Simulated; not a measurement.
Set up this calculation, as the native input.

| Property | Result |
| --- | --- |
| Task | relaxation of cell and atoms |
| Functional | PBEsol |
| Potentials or basis | built-in PAW |
| Cutoff | 420 eV (not typed: the program's choice for these potentials) |
| k mesh | 11 × 11 × 11 |
| Occupations | fermi-dirac, width 0.05 eV |
| Spin | collinear spin, ferromagnetic start |
| Starting moments | [0.0, 2.0] μB |

Crystal: CoPd.

```
Pd Co
1.0
     1.34593    0.77707    4.29392
    -1.34593    0.77707    4.29392
     0.00000   -1.55415    4.29392
Pd Co
1 1
Direct
  0.50000 0.50000 0.50000
  0.00000 0.00000 0.00000
```

The cell comes from a database or a generator and needn't be the stable form of this composition.

These files were run (other wordings do the same):

input.yaml

```yaml
crystal:
  lattice:
    - [1.3459330638, 0.7770748167, 4.2939193827]
    - [-1.3459330638, 0.7770748167, 4.2939193827]
    - [0.0, -1.5541496334, 4.2939193827]
  atoms:
    - { symbol: Pd, position: [0.5, 0.5, 0.5] }
    - { symbol: Co, position: [0.0, 0.0, 0.0], spin: 2.0 }
hamiltonian:
  xc: pbesol
  pseudopotentials: { kind: paw }
magnetization:
  spin_polarized: true
kpoints:
  mp_grid: { grid: [11, 11, 11] }
scf:
  occupations: { method: fermi_dirac, width: 0.05 }
output:
  forces: true
  stress: true
  eigenvalues: true
  write_density: true
  write_potential: true
  elf: true
  volumetric_format: npy
relax:
  f_tol: 0.01
  max_steps: 40
  cell: { stress_tol: 0.05 }
```

Potentials or basis: built-in PAW.

Launch:

```console
$ dft run input.yaml --threads 2 --pin off --max-ram 5632MiB --backend cpu --events-out ev --progress --plain --runs-dir out
```

It gave:

| Quantity | Value |
| --- | --- |
| Relaxed volume | 12.77 Å³/atom |
| Relaxed cell | a = 4.500 Å, b = 4.500 Å, c = 4.500 Å, α = 34.10°, β = 34.10°, γ = 34.10° |
| Space group after relaxing (to 0.05 Å) | R-3m (No. 166) |
| Energy gained by relaxing | 23.7 meV/atom |
| Ionic steps | 5 |
| Pressure after relaxing | 0.0 GPa |
| Band gap on the k mesh | none (metal or under the smearing width) |
| Net moment | 2.17 μB per cell |
| Absolute moment | 2.36 μB per cell |
| Site moments | Pd +0.32; Co +1.94 μB |

Caveat: the plane-wave basis is chosen anew once the cell has moved, so the energies of steps on either side of that aren't comparable; the PAW data sets come from PBE, with cores solved anew for the run's functional, which leaves a small shift of forces and pressure.

It took 44 s on 2 threads of Arm Neoverse V2 (shared host), peak memory 0.44 GiB.
